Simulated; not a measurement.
# AlGaAs2: a sublattice displacement scan

The task, for AlGaAs2: measure how stiffly every As atom is held.

Program: an electronic-structure code. Level of theory: DFT r2SCAN, scalar-relativistic, plane waves, PAW. These are calculated values, not measurements.

### Step 1. The system as given

The structure is trigonal, space group R3m (No. 160). The conventional cell has a = 4.011 Å, b = 4.011 Å, c = 19.638 Å, α = 90.00°, β = 90.00°, γ = 120.00°. Al (site symmetry 3m) is surrounded by 4 As at 2.45 to 2.46 Å. Ga (site symmetry 3m) has 4 As at 2.46 Å in its first shell of neighbours. As (site symmetry 3m) is surrounded by 1 Al at 2.46 Å and 3 Ga at 2.46 Å. Around As (site symmetry 3m) lie 3 Al at 2.45 Å and 1 Ga at 2.46 Å.

Structure file:

```cif
data_structure
_symmetry_space_group_name_H-M 'R3m:H'
_symmetry_Int_Tables_number 160
_cell_length_a 4.0113
_cell_length_b 4.0113
_cell_length_c 19.6376
_cell_angle_alpha 90.000
_cell_angle_beta 90.000
_cell_angle_gamma 120.000
_cell_volume 273.65
loop_
_atom_site_label
_atom_site_type_symbol
_atom_site_symmetry_multiplicity
_atom_site_Wyckoff_symbol
_atom_site_fract_x
_atom_site_fract_y
_atom_site_fract_z
_atom_site_occupancy
Al1 Al 3 a 0.00000 0.00000 0.00024 1
Ga1 Ga 3 a 0.33333 0.66667 0.16654 1
As1 As 3 a 0.66667 0.33333 0.20849 1
As2 As 3 a 0.33333 0.66667 0.04140 1
```

It goes back to an entry of the Materials Project, which need not be the stable form.

The cell is taken as given, not relaxed at this level.

### Step 2. The reference cell

The reference gives a free energy of -14061.9897 eV, pressure 0.07 GPa, largest force 0.020 eV/Å and gap on the mesh 1.34 eV. It was computed beforehand with the settings of the runs below.

### Step 3. The scan: a sublattice displacement scan

Every As atom is moved by x along the Cartesian unit vector (0.000, 0.000, 1.000); the cell and all other atoms stay fixed. Forces below are components along that vector, summed over the moved atoms.

### Step 4. Point x = -0.500 Å

Input file input.yaml:

```yaml
crystal:
  lattice:
    - [2.0056614335, 1.1579691685, 6.5458783057]
    - [-2.0056614335, 1.1579691685, 6.5458783057]
    - [0.0, -2.3159383371, 6.5458783057]
  atoms:
    - { symbol: Al, position: [0.99975888, 0.99975888, 0.99975888] }
    - { symbol: Ga, position: [0.50012895, 0.50012895, 0.50012895] }
    - { symbol: As, position: [0.0993829254, 0.0993829254, 0.0993829254] }
    - { symbol: As, position: [0.5998076154, 0.5998076154, 0.5998076154] }
basis:
  ecutwfc: 500
kpoints:
  mp_grid: { grid: [12, 12, 12] }
hamiltonian:
  xc: r2scan
scf:
  occupations: { method: gaussian, width: 0.05 }
output:
  forces: true
  stress: true
  eigenvalues: true
```

Started as:

```
$ dft run input.yaml --threads 1 --pin off --max-ram 2560MiB --backend cpu --events-out ev --progress --plain --runs-dir out
```

Log, cut to the lines that bear on the results:

```text
Warning: RAYON_NUM_THREADS=1 ignored (pool sized by the plan → 1); use --threads N
[...]
Pseudopotentials: kind: paw
Pseudopotential: Al, paw, valence charge 3, recommended cutoff 500 eV (meta_gga), Al.paw
Pseudopotential: Ga, paw, valence charge 13, recommended cutoff 500 eV (meta_gga), Ga.paw
Pseudopotential: As, paw, valence charge 15, recommended cutoff 500 eV (meta_gga), As.paw
Functional definition: r2SCAN
[...]
Crystal: 4 atoms, lattice volume = 91.217 Å³
Basis set: ecut = 500 eV, 2309 PW (Γ), FFT grids on a1−a3, a2−a3, a3, exchange–correlation on 120×120×216 points (64 copies of the dense FFT grid, shifted against one another)
Bands: 28, of which v1, the nominal top of the filled ones, is band 23 counted from 1 (22 counted from 0)
Symmetry: 6 space group operations
Space group: R3m (ITA 160), of the structure as read, at distance tolerance 4.5e-5 Å
k-points: 189 of 1728 (time reversal used)
[...]
SCF iter   1: F=—  HF=-14057.968944 eV  |F-HF|=—  |Δ(HF+E_count)|=         —  Δρ=6.54e-3  dr2=4.19e-2  dr2_τ=2.40e-2  ethr=1.77e-3  ⟨swp⟩=6.3  Hψ=23066  notcnv=0
[...]
SCF iter   8: F=-14057.988685 eV  HF=-14057.988685 eV  |F-HF|=1.72e-9  |Δ(HF+E_count)|=   7.63e-8  Δρ=3.31e-6  dr2=1.46e-8  dr2_τ=2.94e-10  ethr=2.17e-10  ⟨swp⟩=9.1  Hψ=24718  notcnv=0
[...]
SCF converged after 8 iterations
Free energy (F): -14057.988685 eV
[...]
E sigma→0 (E₀):  -14057.988685 eV
Entropy (-TS):   -0.000000 eV (-0.000 meV/atom)
Fermi energy:    7.575384 eV
[...]
--- Forces (eV/Å), atoms counted from 1 ---
  atom   1  Al     0.00000000     0.00000000   -10.49126328
  atom   2  Ga     0.00000000     0.00000000   -10.17881583
  atom   3  As     0.00000000    -0.00000000    10.33852217
  atom   4  As    -0.00000000    -0.00000000    10.33152224
[...]
--- Stress (GPa, compression-positive) ---
       -4.524373       0.000000       0.000000
        0.000000      -4.524373      -0.000000
        0.000000      -0.000000      49.038207
  P = ⅓ Tr σ = 13.3298 GPa (133.298 kbar)
--- Band table (eV; the first three rows and the last of 189) ---
[...]
```

Wall time 42 s (1 thread of Intel Xeon 6975P-C (Granite Rapids), shared host); peak memory 0.87 GiB.

### Step 5. x = 0.375 Å

input.yaml: that of step 4 with these lines changed.

```diff
@@ -8,4 +8,4 @@
     - { symbol: Ga, position: [0.50012895, 0.50012895, 0.50012895] }
-    - { symbol: As, position: [0.0993829254, 0.0993829254, 0.0993829254] }
-    - { symbol: As, position: [0.5998076154, 0.5998076154, 0.5998076154] }
+    - { symbol: As, position: [0.1439402259, 0.1439402259, 0.1439402259] }
+    - { symbol: As, position: [0.6443649159, 0.6443649159, 0.6443649159] }
 basis:
```

Started as:

```
$ dft run input.yaml --threads 1 --pin off --max-ram 2560MiB --backend cpu --events-out ev --progress --plain --runs-dir out
```

Log, cut to the lines that bear on the results:

```text
[...]
SCF converged after 8 iterations
Free energy (F): -14061.160989 eV
[...]
E sigma→0 (E₀):  -14061.160983 eV
Entropy (-TS):   -0.000012 eV (-0.003 meV/atom)
Fermi energy:    7.811513 eV
[...]
--- Forces (eV/Å), atoms counted from 1 ---
  atom   1  Al     0.00000000    -0.00000000     1.65962443
  atom   2  Ga     0.00000000    -0.00000000     1.64168371
  atom   3  As     0.00000000     0.00000000    -1.82970807
  atom   4  As     0.00000000     0.00000000    -1.47160428
[...]
--- Stress (GPa, compression-positive) ---
        5.080743       0.000000       0.000000
        0.000000       5.080743       0.000000
        0.000000       0.000000      -3.341712
  P = ⅓ Tr σ = 2.2733 GPa (22.733 kbar)
--- Band table (eV; the first three rows and the last of 189) ---
[...]
```

Run time: 41 s. Hardware: 1 thread of Intel Xeon 6975P-C (Granite Rapids), shared host; peak memory 0.88 GiB.

### Step 6. x = -0.250 Å

input.yaml: that of step 5 with these lines changed.

```diff
@@ -8,4 +8,4 @@
     - { symbol: Ga, position: [0.50012895, 0.50012895, 0.50012895] }
-    - { symbol: As, position: [0.1439402259, 0.1439402259, 0.1439402259] }
-    - { symbol: As, position: [0.6443649159, 0.6443649159, 0.6443649159] }
+    - { symbol: As, position: [0.1121135827, 0.1121135827, 0.1121135827] }
+    - { symbol: As, position: [0.6125382727, 0.6125382727, 0.6125382727] }
 basis:
```

Started as:

```
$ dft run input.yaml --threads 1 --pin off --max-ram 2560MiB --backend cpu --events-out ev --progress --plain --runs-dir out
```

Log, cut to the lines that bear on the results:

```text
Warning: RAYON_NUM_THREADS=1 ignored (pool sized by the plan → 1); use --threads N
[...]
[... 5 set-up lines as earlier in the session ...]
[...]
Crystal: 4 atoms, lattice volume = 91.217 Å³
Basis set: ecut = 500 eV, 2309 PW (Γ), FFT grids on a1−a3, a2−a3, a3, exchange–correlation on 120×120×216 points (64 copies of the dense FFT grid, shifted against one another)
Bands: 28, of which v1, the nominal top of the filled ones, is band 23 counted from 1 (22 counted from 0)
[... 2 set-up lines as earlier in the session ...]
k-points: 189 of 1728 (time reversal used)
[...]
SCF iter   1: F=—  HF=-14061.202355 eV  |F-HF|=—  |Δ(HF+E_count)|=         —  Δρ=6.01e-3  dr2=2.57e-2  dr2_τ=1.47e-2  ethr=1.77e-3  ⟨swp⟩=6.3  Hψ=24215  notcnv=0
[...]
SCF iter   8: F=-14061.229234 eV  HF=-14061.229234 eV  |F-HF|=3.51e-9  |Δ(HF+E_count)|=   6.29e-8  Δρ=3.79e-6  dr2=1.53e-8  dr2_τ=2.53e-10  ethr=2.17e-10  ⟨swp⟩=5.1  Hψ=21067  notcnv=0
[...]
SCF converged after 8 iterations
Free energy (F): -14061.229234 eV
[...]
E sigma→0 (E₀):  -14061.229234 eV
Fermi energy:    7.786788 eV
[...]
--- Forces (eV/Å), atoms counted from 1 ---
  atom   1  Al     0.00000000     0.00000000    -3.55393389
  atom   2  Ga     0.00000000     0.00000000    -3.32851906
  atom   3  As    -0.00000000    -0.00000000     3.52046039
  atom   4  As     0.00000000    -0.00000000     3.36197881
[...]
--- Stress (GPa, compression-positive) ---
       -3.086334       0.000000       0.000000
        0.000000      -3.086334      -0.000000
        0.000000      -0.000000      13.695462
  P = ⅓ Tr σ = 2.5076 GPa (25.076 kbar)
--- Band table (eV; the first three rows and the last of 189) ---
[... band rows left out ...]
[...]
```

Wall time 41 s (1 thread of Intel Xeon 6975P-C (Granite Rapids), shared host); peak memory 0.87 GiB.

### Step 7. x = 0.125 Å

input.yaml: that of step 6 with these lines changed.

```diff
@@ -8,4 +8,4 @@
     - { symbol: Ga, position: [0.50012895, 0.50012895, 0.50012895] }
-    - { symbol: As, position: [0.1121135827, 0.1121135827, 0.1121135827] }
-    - { symbol: As, position: [0.6125382727, 0.6125382727, 0.6125382727] }
+    - { symbol: As, position: [0.1312095686, 0.1312095686, 0.1312095686] }
+    - { symbol: As, position: [0.6316342586, 0.6316342586, 0.6316342586] }
 basis:
```

Started as:

```
$ dft run input.yaml --threads 1 --pin off --max-ram 2560MiB --backend cpu --events-out ev --progress --plain --runs-dir out
```

Log, cut to the lines that bear on the results:

```text
Warning: RAYON_NUM_THREADS=1 ignored (pool sized by the plan → 1); use --threads N
[...]
[... 5 set-up lines as earlier in the session ...]
[...]
Crystal: 4 atoms, lattice volume = 91.217 Å³
Basis set: ecut = 500 eV, 2309 PW (Γ), FFT grids on a1−a3, a2−a3, a3, exchange–correlation on 120×120×216 points (64 copies of the dense FFT grid, shifted against one another)
Bands: 28, of which v1, the nominal top of the filled ones, is band 23 counted from 1 (22 counted from 0)
[... 2 set-up lines as earlier in the session ...]
k-points: 189 of 1728 (time reversal used)
[...]
SCF iter   1: F=—  HF=-14061.836812 eV  |F-HF|=—  |Δ(HF+E_count)|=         —  Δρ=6.07e-3  dr2=2.48e-2  dr2_τ=1.33e-2  ethr=1.77e-3  ⟨swp⟩=6.3  Hψ=23212  notcnv=0
[...]
SCF iter   8: F=-14061.864131 eV  HF=-14061.864131 eV  |F-HF|=3.28e-9  |Δ(HF+E_count)|=   5.52e-8  Δρ=2.73e-6  dr2=1.01e-8  dr2_τ=1.51e-10  ethr=2.17e-10  ⟨swp⟩=5.2  Hψ=20595  notcnv=0
[...]
SCF converged after 8 iterations
Free energy (F): -14061.864131 eV
[...]
E sigma→0 (E₀):  -14061.864131 eV
Fermi energy:    7.748528 eV
[...]
--- Forces (eV/Å), atoms counted from 1 ---
  atom   1  Al     0.00000000    -0.00000000     0.94004228
  atom   2  Ga     0.00000000    -0.00000000     0.92795823
  atom   3  As     0.00000000     0.00000000    -0.98739395
  atom   4  As     0.00000000     0.00000000    -0.88060109
[...]
--- Stress (GPa, compression-positive) ---
        1.906740       0.000000       0.000000
        0.000000       1.906740       0.000000
       -0.000000       0.000000      -2.517035
  P = ⅓ Tr σ = 0.4321 GPa (4.321 kbar)
--- Band table (eV; the first three rows and the last of 189) ---
[... band rows left out ...]
[...]
```

Run time: 40 s. Hardware: 1 thread of Intel Xeon 6975P-C (Granite Rapids), shared host; peak memory 0.88 GiB.

### Step 8. x = 0.500 Å

input.yaml: that of step 7 with these lines changed.

```diff
@@ -8,4 +8,4 @@
     - { symbol: Ga, position: [0.50012895, 0.50012895, 0.50012895] }
-    - { symbol: As, position: [0.1312095686, 0.1312095686, 0.1312095686] }
-    - { symbol: As, position: [0.6316342586, 0.6316342586, 0.6316342586] }
+    - { symbol: As, position: [0.1503055546, 0.1503055546, 0.1503055546] }
+    - { symbol: As, position: [0.6507302446, 0.6507302446, 0.6507302446] }
 basis:
```

Started as:

```
$ dft run input.yaml --threads 1 --pin off --max-ram 2560MiB --backend cpu --events-out ev --progress --plain --runs-dir out
```

Log, cut to the lines that bear on the results:

```text
Warning: RAYON_NUM_THREADS=1 ignored (pool sized by the plan → 1); use --threads N
[...]
[... 5 set-up lines as earlier in the session ...]
[...]
Crystal: 4 atoms, lattice volume = 91.217 Å³
Basis set: ecut = 500 eV, 2309 PW (Γ), FFT grids on a1−a3, a2−a3, a3, exchange–correlation on 120×120×216 points (64 copies of the dense FFT grid, shifted against one another)
Bands: 28, of which v1, the nominal top of the filled ones, is band 23 counted from 1 (22 counted from 0)
[... 2 set-up lines as earlier in the session ...]
k-points: 189 of 1728 (time reversal used)
[...]
SCF iter   1: F=—  HF=-14060.728891 eV  |F-HF|=—  |Δ(HF+E_count)|=         —  Δρ=6.97e-3  dr2=2.91e-2  dr2_τ=1.49e-2  ethr=1.77e-3  ⟨swp⟩=6.3  Hψ=23282  notcnv=0
[...]
SCF iter  10: F=-14060.753917 eV  HF=-14060.753917 eV  |F-HF|=3.69e-9  |Δ(HF+E_count)|=   7.04e-8  Δρ=3.41e-6  dr2=2.62e-8  dr2_τ=1.46e-10  ethr=2.17e-10  ⟨swp⟩=9.2  Hψ=23600  notcnv=0
[...]
SCF converged after 10 iterations
Free energy (F): -14060.753917 eV
[...]
E sigma→0 (E₀):  -14060.753847 eV
Entropy (-TS):   -0.000140 eV (-0.035 meV/atom)
Fermi energy:    7.830445 eV
[...]
--- Forces (eV/Å), atoms counted from 1 ---
  atom   1  Al     0.00000000    -0.00000000     1.57837798
  atom   2  Ga     0.00000000    -0.00000000     1.55698718
  atom   3  As    -0.00000000     0.00000000    -1.76954187
  atom   4  As     0.00000000     0.00000000    -1.36580158
[...]
--- Stress (GPa, compression-positive) ---
        6.073017       0.000000       0.000000
       -0.000000       6.073017       0.000000
        0.000000       0.000000      -2.430192
  P = ⅓ Tr σ = 3.2386 GPa (32.386 kbar)
--- Band table (eV; the first three rows and the last of 189) ---
[...]
```

It took 47 s on 1 thread of Intel Xeon 6975P-C (Granite Rapids), shared host; peak memory 0.88 GiB.

### Step 9. At x = -0.375 Å

input.yaml: that of step 8 with these lines changed.

```diff
@@ -8,4 +8,4 @@
     - { symbol: Ga, position: [0.50012895, 0.50012895, 0.50012895] }
-    - { symbol: As, position: [0.1503055546, 0.1503055546, 0.1503055546] }
-    - { symbol: As, position: [0.6507302446, 0.6507302446, 0.6507302446] }
+    - { symbol: As, position: [0.1057482541, 0.1057482541, 0.1057482541] }
+    - { symbol: As, position: [0.6061729441, 0.6061729441, 0.6061729441] }
 basis:
```

Started as:

```
$ dft run input.yaml --threads 1 --pin off --max-ram 2560MiB --backend cpu --events-out ev --progress --plain --runs-dir out
```

Log, cut to the lines that bear on the results:

```text
[...]
SCF converged after 8 iterations
Free energy (F): -14060.034423 eV
[...]
E sigma→0 (E₀):  -14060.034423 eV
Fermi energy:    7.711668 eV
[...]
--- Forces (eV/Å), atoms counted from 1 ---
  atom   1  Al     0.00000000     0.00000000    -6.43654252
  atom   2  Ga     0.00000000     0.00000000    -6.12336520
  atom   3  As    -0.00000000    -0.00000000     6.34784346
  atom   4  As    -0.00000000    -0.00000000     6.21202407
[...]
--- Stress (GPa, compression-positive) ---
       -4.046835       0.000000       0.000000
       -0.000000      -4.046835      -0.000000
        0.000000      -0.000000      27.510706
  P = ⅓ Tr σ = 6.4723 GPa (64.723 kbar)
--- Band table (eV; the first three rows and the last of 189) ---
  k-point 0: bands = ["-28.5381", "-28.5030", "-28.4804", "-28.4804", "-28.4627", "-28.4627", "-28.4303", "-28.4303", "-28.4096", "-28.4096", "-8.6570", "-8.3716", "-8.3716", "-8.3239", "-8.3239", "-5.8592", "-3.9972", "-0.2937", "5.6534", "6.0413", "6.0413", "7.4314", "7.4314", "8.4818", [...]
[...]
```

It took 41 s on 1 thread of Intel Xeon 6975P-C (Granite Rapids), shared host; peak memory 0.87 GiB.

### Step 10. The scan collected

Collected from the runs (energy zero: the undisturbed cell):

| x (Å) | ΔE (meV/cell) | force on the moved atoms (eV/Å) | pressure (GPa) | gap on the mesh (eV) |
| --- | --- | --- | --- | --- |
| -0.500 | 4001.0 | 20.670 | 13.3 | 0.27 |
| -0.375 | 1955.3 | 12.560 | 6.5 | 0.56 |
| -0.250 | 760.5 | 6.883 | 2.5 | 0.92 |
| 0.000 | 0.0 | 0.005 | 0.1 | 1.34 |
| 0.125 | 125.6 | -1.868 | 0.4 | 0.84 |
| 0.375 | 828.7 | -3.301 | 2.3 | 0.10 |
| 0.500 | 1235.8 | -3.135 | 3.2 | 0.00 |

Where the gap reads zero, the mesh chosen for the insulator is on the coarse side.

### Step 11. What came out

```
                                                        quantity                                       value
force constant along x, from the points at -0.250, 0 and 0.125 Å  19.16 eV/Å² for the 2 moved atoms together
```

Near the site the force constant is 19.16 eV/Å² for the 2 atoms together, 9.58 on average. The step of 0.25 Å is wide, so anharmonic terms mix in. No sampled point lies below the undisturbed cell. The well is lopsided: x = -0.500 Å costs 4001 meV against 1236 meV on the other side, and the dearer side brings atoms closer together. The gap on the mesh, 1.34 eV at the start, reads zero at x = 0.500.

Counted by bands, a gap of 0.04 eV stays open on the mesh in one run that reads as metallic: the smearing reaches across it.
